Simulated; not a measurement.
**KCl: Ca on a K site**

Level of theory: DFT PBE, scalar-relativistic, plane waves, PAW. Settings: 420 eV cutoff, 2×2×2 k-mesh, shifted by half a step, Gaussian smearing of 0.01 eV, collinear spin in charge 0 alone.

Host crystal, relaxed:

```
CELL_PARAMETERS angstrom
0.00000 3.18885 3.18885
3.18885 0.00000 3.18885
3.18885 3.18885 0.00000
ATOMIC_POSITIONS crystal
K 0.00000 0.00000 0.00000
Cl 0.50000 0.50000 0.50000
```

Supercell of 32 atoms, rows in host cell vectors: -3 1 1; 1 -3 1; 1 1 1. Atoms relax at the host's cell, keeping the symmetry that the supercell leaves at the site. The cell is small, so energies carry finite-size errors of tenths of an eV. The host's Kohn–Sham gap is 5.05 eV. Atoms are taken from and returned to the elements' standard states. Charged cells are corrected for image charges with the computed static dielectric tensor (mean 5.6) and aligned with the host's potential at far atoms (alignment terms reach 0.16 eV; the program doubts the alignment in some charges, where it is up to 0.09 eV). No band-filling term is added, and the Fermi level counts from the host's valence band top.

Defect: Ca on a K site at (0.000, 0.000, 0.000) of the host cell.

Problem. What is the formation energy of the neutral defect?

Solution. 1.16 eV.

Problem. Does the neutral defect carry a moment, and how do its surroundings relax?

Solution. It changes the cell's moment by 0.50 μB (a fraction, from partly filled bands). The nearest neighbours before are 6 Cl at 3.19 Å; after relaxation the atoms near the site are 6 Cl at 2.82 Å; the largest move is 0.37 Å.

Problem. Charges +1, 0, -1 were computed. Which is stable where in the gap?

Solution. Among the charges computed the stable one is +1 at the valence band top and stays so across the gap. In charge 0, -1 the extra carrier would gain by moving to a band edge of the host, so it isn't bound in the gap. In charge 0, -1 the cell has partly filled bands: a level of the defect may be part filled, the carrier may sit in the host's bands, or levels may cross between the k points, so transitions that involve it are doubtful. Without the alignment that the program doubts, the level (+1/0) would lie at 5.05 eV, inside the gap, so these runs don't decide whether the defect changes charge there. Levels between neighbouring charges: (+1/0) 5.13 eV, (0/-1) 5.88 eV.

Timing: 7 of the runs behind this took 4 s to 1.7 min of wall time each (median 5.9 s), on 1 to 4 threads of Arm Neoverse V1 (where recorded). Of these: PBE single point, 5.5 s on 4 threads; PBE relaxation (3 runs), 17 s to 1.7 min each on 4 threads. Launch command of the longest: `dft run input.yaml --threads 4 --pin off --max-ram 6144MiB --backend cpu --events-out ev --progress --plain --runs-dir out`. This isn't a like-for-like benchmark. Some machines were shared, so the times are rough. The program was a development build.
